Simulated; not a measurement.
**EuZn: how the settings move a single-point run**

Aim: see which settings change the result for EuZn, by how much, and at what cost.

Computed with an electronic-structure code (reference: DFT, LDA+U, PAW with the program's default frozen-core files, scalar-relativistic, unless a step's input says otherwise).

### 1 The system as given

Symmetry: Pm-3m, No. 221, cubic system. The conventional cell has a = 3.808 Å, b = 3.808 Å, c = 3.808 Å, α = 90.00°, β = 90.00°, γ = 90.00°. Eu (site symmetry m-3m) has 8 Zn at 3.30 Å as nearest neighbours. Zn (site symmetry m-3m) is surrounded by 8 Eu at 3.30 Å.

As a file:

```cif
data_structure
_symmetry_space_group_name_H-M 'P 1'
_symmetry_Int_Tables_number 1
_cell_length_a 3.8080
_cell_length_b 3.8080
_cell_length_c 3.8080
_cell_angle_alpha 90.000
_cell_angle_beta 90.000
_cell_angle_gamma 90.000
_cell_volume 55.22
loop_
_atom_site_label
_atom_site_type_symbol
_atom_site_fract_x
_atom_site_fract_y
_atom_site_fract_z
_atom_site_occupancy
Eu1 Eu 0.00000 0.00000 0.00000 1
Zn1 Zn 0.50000 0.50000 0.50000 1
```

### 2 Baseline

input.yaml reads:

```yaml
crystal:
  lattice:
    - [3.808, 0.0, 0.0]
    - [0.0, 3.808, 0.0]
    - [0.0, 0.0, 3.808]
  atoms:
    - { symbol: Eu, position: [0.0, 0.0, 0.0], spin: 7.0 }
    - { symbol: Zn, position: [0.5, 0.5, 0.5] }
magnetization:
  spin_polarized: true
kpoints:
  mp_grid: { grid: [9, 9, 9] }
scf:
  occupations: { method: fermi_dirac, width: 0.08 }
hamiltonian:
  xc: lda
  pseudopotentials: { kind: paw }
  hubbard: { sites: [{ species: Eu, l: f, u_eff: 6 }] }
output:
  forces: true
  stress: true
  eigenvalues: true
  hubbard: { sites: [{ species: Eu, l: f }] }
  populations: true
  dos: { projected: true, de: 0.1, e_range: [-10, 8] }
  write_density: true
  write_potential: true
  elf: true
  volumetric_format: npy
```

Launch:

```sh
> dft run input.yaml --threads 1 --pin off --max-ram 3072MiB --backend cpu --events-out ev --progress --plain --runs-dir out
```

### 3 Variant: xc rpbe, accuracy high

input.yaml: that of step 2 with these lines changed.

```diff
@@ -15,3 +15,3 @@
 hamiltonian:
-  xc: lda
+  xc: rpbe
   pseudopotentials: { kind: paw }
@@ -22,8 +22,3 @@
   eigenvalues: true
-  hubbard: { sites: [{ species: Eu, l: f }] }
   populations: true
-  dos: { projected: true, de: 0.1, e_range: [-10, 8] }
-  write_density: true
-  write_potential: true
-  elf: true
-  volumetric_format: npy
+accuracy: high
```

What does the calculation give? Wanted: for each run, ending; energy change; pressure; abs. moment; force.

As calculated:

```
                      run     ending   energy change  pressure (GPa)  abs. moment (μB)  force (eV/Å)  cycles  time
                reference  converged               -            -4.0              7.22          0.00      13  15 s
1: xc rpbe, accuracy high  converged  not comparable             2.0              7.25          0.00      16  19 s
```

Times don't compare one to one where runs were asked for different outputs or read a saved state (see the inputs); cycles may leave out searches for a lower state.

Residual by cycle in the longest SCF loop of each run; runs are numbered as in the table. The quantity is the density residual dr2, in eV.

```
cycle  reference    run 1
    1       2.45     2.37
    2      0.871    0.904
    3      0.295    0.308
    4      0.044   0.0401
    5    0.00772  0.00702
    6    0.00174  0.00153
    7     9.5e-5   5.8e-5
    8     5.7e-7   3.5e-6
```

A change of functional puts the total energy on another scale; the pressure goes from -4.0 to 2.0 GPa. The accuracy level changed too.

Cost: of two timed runs behind this (inputs of 2 atoms), the shorter took 15 s of wall time and the longer 19 s, on one thread of Arm Neoverse V2. The hosts were shared, so the times are rough. The program was a development build.
